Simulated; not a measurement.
## Ti8C5: do the settings matter for the field gradients?

This input was run with an electronic-structure code:

```yaml
crystal:
  lattice:
    - [1.62150528, 0.93617651, 2.61760984]
    - [-1.62150528, 0.93617651, 2.61760984]
    - [0.0, -1.87235302, 2.61760984]
  atoms:
    - { symbol: Ti, position: [0.24968831, 0.76317164, 0.24968831] }
    - { symbol: Ti, position: [0.24968831, 0.24968831, 0.76317164] }
    - { symbol: Ti, position: [0.76317164, 0.24968831, 0.24968831] }
    - { symbol: Ti, position: [0.23682836, 0.75031169, 0.75031169] }
    - { symbol: Ti, position: [0.75031169, 0.23682836, 0.75031169] }
    - { symbol: Ti, position: [0.75031169, 0.75031169, 0.23682836] }
    - { symbol: Ti, position: [0.24458575, 0.24458575, 0.24458575] }
    - { symbol: Ti, position: [0.75541425, 0.75541425, 0.75541425] }
    - { symbol: C, position: [0.0, 0.0, 0.5] }
    - { symbol: C, position: [0.5, 0.0, 0.0] }
    - { symbol: C, position: [0.0, 0.5, 0.0] }
    - { symbol: C, position: [0.5, 0.5, 0.5] }
    - { symbol: C, position: [0.0, 0.0, 0.0] }
kpoints:
  mp_grid: { grid: [7, 7, 7] }
scf:
  occupations: { method: fermi_dirac, width: 0.05 }
  max_iter: 100
hamiltonian:
  xc: pbe
  pseudopotentials: { kind: paw, frozen_core: stored }
output:
  forces: true
  stress: true
  populations: true
  efg: { quadrupole_moments_barn: { Ti: 0.247 } }
```

It converged. Of its output the block on the nuclei alone is shown, without the SCF iterations, energies, forces and stress (one atom of each set):

```
--- PAW observables at the nuclei: V_zz in 10²¹ V/m², potentials from the cell's mean, atoms counted from 1 ---
  atom   1  Ti V_zz =   +26.935248   η = 0.0565   by run symmetry: allowed   C_q = +160.8690 MHz
            electrostatic potential = -2615.150398 V   contact ρ = none
  atom   7  Ti V_zz =    -0.854111   η = 0.0000   by run symmetry: allowed   C_q = -5.1011 MHz
            electrostatic potential = -2615.968793 V   contact ρ = none
  atom   9  C  V_zz =    -3.018338   η = 0.5552   by run symmetry: allowed
            electrostatic potential = -484.124889 V   contact ρ = none
  atom  12  C  V_zz =    -3.586894   η = 0.0000   by run symmetry: allowed
            electrostatic potential = -483.856302 V   contact ρ = none
  atom  13  C  V_zz =    +3.203040   η = 0.0000   by run symmetry: allowed
            electrostatic potential = -483.758314 V   contact ρ = none
```

Problem. Can these gradients be trusted, and how do they compare with a run on standard settings?

Solution. No. Against the standard input the change is `crystal.lattice`: [[3.0642021115, 1.7691179139, 4.9465676717], [-3.0642021115, 1.7691179139, 4.9465676717], [0.0, -3.5382358279, 4.9465676717]] → [[1.62150528, 0.93617651, 2.61760984], [-1.62150528, 0.93617651, 2.61760984], [0.0, -1.87235302, 2.61760984]]; `scf.max_iter`: not typed → 100. A site carries the number of its first atom; V_zz in 10²¹ V/m².

| site | V_zz standard | η standard | V_zz here | η here |
| --- | --- | --- | --- | --- |
| Ti1 | -4.25 | 0.22 | 26.9 | 0.06 |
| Ti7 | 0.96 | 0.00 | -0.85 | 0.00 |
| C9 | 0.33 | 0.25 | -3.02 | 0.56 |
| C12 | 0.80 | 0.00 | -3.59 | 0.00 |
| C13 | -0.44 | 0.00 | 3.20 | 0.00 |

The largest change of V_zz is on Ti1, from -4.25 to 26.9. Small gradients that grow severalfold: C13 (-0.44 to 3.20), C9 (0.33 to -3.02). Where |V_zz| stays above 0.1, η moves most on C9, from 0.25 to 0.56. V_zz changes sign on Ti1 (same axis), Ti7 (same axis), C12 (same axis), C13 (same axis), C9 (same axis). At these positions the changed run has forces up to 132.7 eV/Å, so its atoms aren't at their own equilibrium. Its pressure is 9647 GPa, against 1 GPa in the reference run. SCF iterations: 7 and 11. The changed input holds a lattice far too small, so its numbers aren't properties of the crystal.

On the reference run: With no gap above 0.1 eV, as in a metal, the gradients converge slowly in k; expect changes of a tenth or more on a denser mesh.

Time and hardware: of two timed runs behind this (inputs of 13 atoms), the shorter took 11 s of wall time and the longer 23 s, on one thread of AMD EPYC 9R14 (Zen 4). Launch command: `dft run input.yaml --threads 1 --pin off --max-ram 3072MiB --backend cpu --events-out ev --progress --plain --runs-dir out`. The hosts were shared with other jobs. The program was a development build.
